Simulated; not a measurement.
**What DFT gives for BeBr$_{2}$**

```
Br Be
1.0
     0.00000    0.00000    5.58466
     5.61085    0.00000    0.00000
     2.80543    5.24160   -2.79233
Br Be
4 2
Cartesian
  1.2018 1.2057 0.0000
  7.2144 4.0359 2.7923
  4.0073 4.0359 0.0000
  4.4090 1.2057 2.7923
  0.0000 0.0000 1.3962
  0.0000 0.0000 4.1885
```

Method: PBEsol, no spin polarisation; PAW, plane waves to 420 eV, 5×5×5 Γ-centred mesh, fermi-dirac occupations (width 0.1 eV), atoms fixed.

(1) What does the stress say?

(2) Is it stable against the elements?

(3) Which element gives electrons and which takes them?

(4) Where is the largest force?

(5) What is the band gap?

Origin: a database entry at a rescaled volume.

Results:

(1) The pressure is -0.7 GPa (compression positive), so with the atoms held at these fractions the cell would first shrink.

(2) -1.01 eV an atom against the elements' usual phases (free molecules for gases, crystals otherwise, with no correction for O₂ or N₂), so it is bound against them; other compounds may still compete. Relaxing would lower it.

(3) Bader charges in e: Be +1.64, Br -0.82. In the mean Be gives up most and Br takes most.

(4) The largest is on Br1 (and as large on other atoms): 0.24 eV/Å, components (-0.17, -0.17, 0.00). It makes 39° with the line to a nearest neighbour, Be5 at 2.20 Å, pointing towards it.

(5) The gap is 5.10 eV, indirect (the least direct gap found is 5.28 eV).

Timing: the run behind this (6 atoms in its input) took 54 s of wall time on one thread (processor not recorded). The program was a development build.
